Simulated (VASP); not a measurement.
Runs of VASP 6.6.1 on HfCo. Symmetry: Cmcm, No. 63, orthorhombic system. Conventional cell: a = 3.166 Å, b = 9.398 Å, c = 4.180 Å, α = 90.00°, β = 90.00°, γ = 90.00°. Around Hf (site symmetry m2m) lie 7 Co at 2.58 to 2.67 Å. Around Co (site symmetry m2m) lie 7 Hf at 2.58 to 2.67 Å and 2 Co at 2.63 Å. The cell comes from a database or a generator and needn't be the stable form of this composition.

```tsv
U	gap on the mesh (eV)	pressure (GPa)	moment (μB)	largest force (eV/Å)
Co d U = 5 eV, Hf d U = 5 eV	none	7.0	0.00	0.08
Co d U = 3 eV, Hf d U = 3 eV	none	-2.5	0.00	(a)
Co d U = 4 eV, Hf d U = 4 eV	none	1.1	0.00	(b)
Co d U = 6 eV, Hf d U = 6 eV	none	13.0	0.00	0.12
Co d U = 2 eV, Hf d U = 2 eV	none	-5.4	0.00	0.12
Co d U = 8 eV, Hf d U = 8 eV	none	24.1	0.00	0.42
```

Alike in all rows: task single point; level LDA+U; potentials or basis VASP PAW LDA potentials, release 64 (Hf_pv, Co); spin collinear, antiferromagnetic start; cell as given; k mesh 7 × 7 × 5; cutoff (eV) 520; smearing fermi-dirac 0.05 eV.

Estimate the missing entries.

(a) 0.09; (b) 0.11.

Caveats: the U is typed as a test and isn't derived for this compound.

A k mesh can miss the band edges, and the runs leave out spin-orbit coupling on Hf.

A gap of «none» marks a metal or a gap under the smearing width.

Not every run made on this cell is shown here.

Cost: 6 timed runs behind this (LDA+U single point; inputs of 4 atoms) needed 3.2 to 4.5 min of wall time each (median 3.8 min), on one MPI rank of AMD EPYC 9R45 (Zen 5). Launch command: `mpirun -np 1 vasp_std > vasp.out`. The hosts were shared with other jobs, which can slow a run.
